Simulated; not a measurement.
# Na6S2ClO8F: checking a database structure before trusting its electric field gradients

The cell is an entry of the Crystallography Open Database (COD).

Space group Fm-3m (No. 225); a = 10.0800 Å.

```
site  Wyckoff  site symmetry       x       y       z
  Na      24e           4m.m  0.2260  0.5000  0.5000
   S       8c           -43m  0.2500  0.2500  0.2500
  Cl       4b           m-3m  0.5000  0.5000  0.5000
   O      32f            .3m  0.1640  0.1640  0.1640
   F       4a           m-3m  0.0000  0.0000  0.0000
```

One atom of each set is listed; the run and its k-mesh use a cell of 18 atoms with edges of 7.13, 7.13, 7.13 Å.

Method: Kohn–Sham DFT, PBE, plane waves and PAW, scalar-relativistic, 420 eV cutoff, Γ-centred 4×4×4 k-points, Fermi–Dirac smearing 0.02 eV.

Task: Do the atoms and the cell lie near the calculated equilibrium?

Result: Nearly. The largest force is 0.29 eV/Å, on atom 10 (O: 1 S at 1.50 Å; also 3 Na at 2.42 Å), and the pressure is 1.0 GPa. Relaxing the atoms is still advisable, since electric field gradients respond to shifts of a few hundredths of an ångström.

Time and hardware: the run behind this (18 atoms in its input) took 14 s of wall time on one thread of Arm Neoverse V2. The command was `dft run input.yaml --threads 1 --pin off --max-ram 2560MiB --backend cpu --events-out ev --progress --plain --runs-dir out`. The host was shared with other jobs. The program was a development build.
